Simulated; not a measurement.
# Sr2CuO3 (Immm): equation of state

The task here is to estimate one member of a computed series from the others.

Computed with an electronic-structure code (DFT PBE, scalar-relativistic, plane waves, PAW, unless a step's input says otherwise).

## Starting point

The structure is orthorhombic, space group Immm (No. 71). Conventional cell: a = 3.545 Å, b = 3.972 Å, c = 12.671 Å, α = 90.00°, β = 90.00°, γ = 90.00°. Sr (site symmetry mm2) is surrounded by 7 O at 2.52 to 2.66 Å. Cu (site symmetry mmm) is surrounded by 4 O at 1.96 to 1.99 Å. O (site symmetry mm2) has 1 Cu at 1.96 Å and 5 Sr at 2.52 to 2.66 Å in its first shell of neighbours. O (site symmetry mmm) is surrounded by 2 Cu at 1.99 Å and 4 Sr at 2.57 Å.

Coordinates:

```
Sr Cu O
1.0
    -1.77254    1.98611    6.33534
     1.77254   -1.98611    6.33534
     1.77254    1.98611   -6.33534
Sr Cu O
2 1 3
Direct
  0.14674 0.64674 0.50000
  0.85326 0.35326 0.50000
  0.50000 0.00000 0.50000
  0.34525 0.84525 0.50000
  0.65475 0.15475 0.50000
  0.00000 0.00000 0.00000
```

An earlier run at PBE left this cell at 14.869 Å³/atom and 0.00 GPa (12×12×12 mesh).

Volume factors to run: 0.980, 1.020, 0.960, 1.040.

The first run:

Contents of input.yaml:

```yaml
crystal:
  lattice:
    - [-1.760644874, 1.9727781929, 6.292816442]
    - [1.760644874, -1.9727781929, 6.292816442]
    - [1.760644874, 1.9727781929, -6.292816442]
  atoms:
    - { symbol: Sr, position: [0.1467356508, 0.6467356508, 0.5] }
    - { symbol: Sr, position: [0.8532643492, 0.3532643492, 0.5] }
    - { symbol: Cu, position: [0.5, 0.0, 0.5], spin: 0.09 }
    - { symbol: O, position: [0.3452505745, 0.8452505745, 0.5] }
    - { symbol: O, position: [0.6547494255, 0.1547494255, 0.5] }
    - { symbol: O, position: [0.0, 0.0, 0.0] }
basis:
  ecutwfc: 420
  ecutrho_ratio: 4
kpoints:
  mp_grid: { grid: [12, 12, 12] }
hamiltonian:
  xc: pbe
scf:
  occupations: { method: gaussian, width: 0.05 }
output:
  forces: true
  stress: true
  eigenvalues: true
  populations: true
magnetization:
  spin_polarized: true
relax:
  f_tol: 0.01
  max_steps: 40
  cell: { stress_tol: 0.1, fix: [volume] }
```

Run with:

```bash
dft run input.yaml --threads 4 --pin off --max-ram 7168MiB --backend cpu --events-out ev --progress --plain --runs-dir out
```

Among the steps run: Volume × 0.980; Volume × 1.020; Volume × 0.960; At 1.040 of the relaxed volume.

One of the session's tables, all rows but one given; the rest of the session is left out.

It belongs to the step «Energy and pressure against volume». 

```
volume (Å³/atom)  energy (meV/atom)  pressure (GPa)
          14.274               7.51            4.19
          14.571               1.81            1.99
          14.869               0.00            0.00
          15.166                  ?               ?
          15.464               6.43           -3.36
```

Estimate the missing values for volume (Å³/atom) = 15.166.

Worked estimate for «energy (meV/atom)». A straight line through the neighbours (14.869, 0.00) and (15.464, 6.43) gives 0.00 + (6.43 − 0.00) × (15.166 − 14.869) / (15.464 − 14.869) = 3.21; a parabola fitted to 3 rows on both sides gives 1.54.

**Answer.** energy (meV/atom): 1.65; pressure (GPa): -1.77. In «energy (meV/atom)» the line misses by +1.56 and the parabola by -0.11.

To keep in mind: Warnings in the runs' records: stability check not made.

Run times: 5 of the runs behind this (inputs of 6 atoms) took 2.7 to 5.8 min of wall time each (median 3.9 min), on 4 threads of Arm Neoverse V1. The hosts were shared with other jobs. The program was a development build.
